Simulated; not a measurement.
## All-electron card of CaHg

```
Ca Hg
1.0
     3.75465    0.00000    0.00000
     0.00000    3.75465    0.00000
     0.00000    0.00000    3.75465
Ca Hg
1 1
Direct
  0.00000 0.00000 0.00000
  0.50000 0.50000 0.50000
```

Atoms are numbered in the order listed.

Structure from Materials Project entry mp-11286 (possibly hypothetical), not relaxed further.

Spin–orbit coupling is left out, though it moves levels of the heavy atoms by tenths of an eV or more.

Levels of theory: DFT, PBEsol, all-electron LAPW, scalar-relativistic; DFT, PBEsol, PAW with the program's default frozen-core files, scalar-relativistic.

For LAPW: a Γ-centred 9×9×9 k mesh, Fermi–Dirac smearing of 0.08 eV, basis error target 0.25 meV/atom, no spin polarisation. PAW takes a cutoff of 420 eV at this cell (files made with PBE, cores remade for this functional). The runs share mesh, smearing and spin set-up. Values come from LAPW unless marked.

| Quantity | Value |
| --- | --- |
| Bader charges (from the PAW run) | Ca1 +1.28, Hg2 -1.28 e |
| Volume per atom | 26.47 Å³ |

Task: Predict this quantity. Density of states at the Fermi level (0.2 eV bin).

Result: 1.16 states/eV per cell.

Task: Band gap: what does the calculation give?

Result: none: bands cross the Fermi level, a metal.

Task: Pressure at this cell: what does the calculation give?

Result: -1.10 GPa.

Task: Give the computed value. Löwdin charges (with 1.12 e of the cell spilling out of the atomic basis, so their sizes and signs hang on that basis).

Result: Ca1 0.79, Hg2 0.33 e.

Cost: of two timed runs behind this (inputs of 2 atoms), the shorter took 10 s of wall time and the longer 12 s, on one thread (processor not recorded). The program was a development build.
